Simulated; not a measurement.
# Relaxation of Si14Ge2H

Theory: DFT PBE, scalar-relativistic, plane waves, PAW. Settings: 420 eV cutoff, 3×3×3 k-mesh, Gaussian smearing of 0.02 eV, no spin polarisation.

What was changed: H interstitial, charge -1, atoms relaxed.

In a supercell of 17 atoms the defect feels its periodic images.

Spin polarisation was left out.

Command:

```bash
dft run input.yaml --threads 4 --pin off --max-ram 10240MiB --backend cpu --events-out ev --progress --plain --runs-dir out
```

Input:

```yaml
crystal:
  lattice:
    - [-5.5007067022, 5.5007067022, 0.0]
    - [0.0, 5.5007067022, -5.5007067022]
    - [-5.5007067022, 0.0, -5.5007067022]
  atoms:
    - { symbol: Si, position: [0.6264482465, 0.6264482465, 0.1206552604] }
    - { symbol: Si, position: [0.1264482465, 0.1264482465, 0.6206552604] }
    - { symbol: Si, position: [0.5, 0.0, 0.5] }
    - { symbol: Si, position: [1.0, 0.5, 0.0] }
    - { symbol: Si, position: [0.5, 0.0, 0.0] }
    - { symbol: Si, position: [0.0, 0.5, 0.5] }
    - { symbol: Si, position: [0.0, 0.0, 0.5] }
    - { symbol: Si, position: [0.5, 0.5, 0.0] }
    - { symbol: Si, position: [0.6264482465, 0.6264482465, 0.6264482465] }
    - { symbol: Si, position: [0.1264482465, 0.1264482465, 0.1264482465] }
    - { symbol: Si, position: [0.6264482465, 0.1206552604, 0.6264482465] }
    - { symbol: Si, position: [0.1264482465, 0.6206552604, 0.1264482465] }
    - { symbol: Si, position: [0.1206552604, 0.6264482465, 0.6264482465] }
    - { symbol: Si, position: [0.6206552604, 0.1264482465, 0.1264482465] }
    - { symbol: Ge, position: [0.5, 0.5, 0.5] }
    - { symbol: Ge, position: [0.0, 0.0, 0.0] }
    - { symbol: H, position: [0.2398126057, 0.7387282947, 0.751975705] }
total_charge: -1
basis:
  ecutwfc: 420
  xc_grid: 2
kpoints:
  mp_grid: { grid: [3, 3, 3], shift: [0.0, 0.0, 0.0] }
hamiltonian:
  xc: pbe
scf:
  occupations: { method: gaussian, width: 0.02 }
output:
  forces: true
  stress: false
  eigenvalues: true
  write_density: true
  write_potential: true
  elf: true
  volumetric_format: npy
relax:
  adjacent_minimum: "off"
  f_tol: 0.02
  max_steps: 60
```

F is the free energy.

Steps:

| step | F − F(1) (eV) | largest force component (eV/Å) |
| --- | --- | --- |
| 1 | 0.0000 | 0.420 |
| 2 | -0.0477 | 0.115 |
| 3 | -0.0515 | 0.030 |
| 4 | -0.0522 | 0.029 |
| 5 | -0.0770 | 0.313 |
| 6 | -0.1199 | 0.345 |
| 7 | -0.1439 | 0.273 |
| 8 | -0.1730 | 0.089 |
| 9 | -0.1755 | 0.051 |
| 10 | -0.1765 | 0.022 |
| 11 | -0.1766 | 0.007 |

Relaxed structure:

```cif
data_structure
_symmetry_space_group_name_H-M 'P 1'
_symmetry_Int_Tables_number 1
_cell_length_a 7.7792
_cell_length_b 7.7792
_cell_length_c 7.7792
_cell_angle_alpha 60.000
_cell_angle_beta 60.000
_cell_angle_gamma 60.000
_cell_volume 332.88
loop_
_atom_site_label
_atom_site_type_symbol
_atom_site_fract_x
_atom_site_fract_y
_atom_site_fract_z
_atom_site_occupancy
Si1 Si 0.62405 0.62098 0.11718 1
Si2 Si 0.12016 0.13893 0.61538 1
Si3 Si 0.49401 0.99414 0.50029 1
Si4 Si 0.99421 0.49507 0.01115 1
Si5 Si 0.49696 0.99739 0.99816 1
Si6 Si 0.01269 0.51177 0.51261 1
Si7 Si 0.99420 0.01037 0.49584 1
Si8 Si 0.49400 0.49953 0.99491 1
Si9 Si 0.63851 0.62023 0.62101 1
Si10 Si 0.12043 0.12432 0.12508 1
Si11 Si 0.62405 0.11641 0.62175 1
Si12 Si 0.12015 0.61458 0.13977 1
Si13 Si 0.14376 0.64831 0.64909 1
Si14 Si 0.61783 0.12494 0.12570 1
Ge1 Ge 0.51206 0.49283 0.49360 1
Ge2 Ge 0.99854 0.99501 0.99580 1
H1 H 0.23418 0.73392 0.73466 1
```

The run converged. It took 59 s on 4 threads of Oxide Virtual Turin-like Processor (Zen 5), on a shared host, peak memory 0.95 GiB.